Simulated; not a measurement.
Si3Bi4O12: 209Bi NMR of the central transition

Cell: a computed structure from the Materials Project (it need not be an observed phase), taken as it stands.

Space group I-43d (No. 220); a = 10.2679 Å.

| site | Wyckoff | site symmetry | x | y | z |
| --- | --- | --- | --- | --- | --- |
| Si | 12a | -4.. | 0.0000 | 0.2500 | 0.3750 |
| Bi | 16c | .3. | 0.9183 | 0.4183 | 0.0817 |
| O | 48e | 1 | 0.1312 | 0.2882 | 0.0601 |

One atom of each set is listed; the run and its k-mesh use a cell of 38 atoms with edges of 8.89, 8.89, 8.89 Å.

Level of theory: DFT, PBE, plane waves and PAW, scalar-relativistic, 420 eV cutoff, Γ-centred 3×3×3 k-points, Fermi–Dirac smearing 0.02 eV.

209Bi has I = 9/2 and Q = -516.0 mb (Pyykkö 2018); at 35.2 T its Larmor frequency is ν₀ = 245.1 MHz (from the bare nuclear moment; shielding lowers the observed one by a per cent or two). Only the quadrupole interaction is simulated: positions count from each site's isotropic chemical shift, and shift anisotropy, dipolar and J coupling are left out.

(1) Give C_Q, η, the quadrupolar product P_Q = |C_Q|(1 + η²/3)^½, the second-order isotropic shift and the breadth of the pattern (static powder) for each Bi site.

Results:

(1) 

```
site         first shell  C_Q (MHz)     η  P_Q (MHz)  δ_QIS (ppm)  breadth (kHz)
  Bi  6 O at 2.19–2.57 Å        384  0.00        384        -3418           4364
```

δ_QIS = −(ν_Q²/30ν₀²)[I(I+1) − 3/4](1 + η²/3) × 10⁶ ppm with ν_Q = 3|C_Q|/[2I(2I−1)]; it falls as 1/B₀² in ppm, and the breadth as 1/B₀ in kHz.

An axis of threefold or higher order runs through Bi, so V_zz lies along it and η is zero.

At this cell the principal stresses reach 5 GPa in size with PBE, which can matter for small gradients. Spin–orbit coupling is left out, which by the program's warning shifts gradients at and beside heavy atoms such as Bi by some per cent, and by up to a factor of two. Newer work puts Q(²⁰⁹Bi) near −420 mb, which would lower these couplings by about a fifth.

Time and hardware: the run behind this (38 atoms in its input) took 64 s of wall time on one thread of Intel Xeon Platinum 8259CL (Skylake/Cascade Lake). Launch command: `dft run input.yaml --threads 1 --pin off --max-ram 2560MiB --backend cpu --events-out ev --progress --plain --runs-dir out`. The host was shared, and the program was a development build.
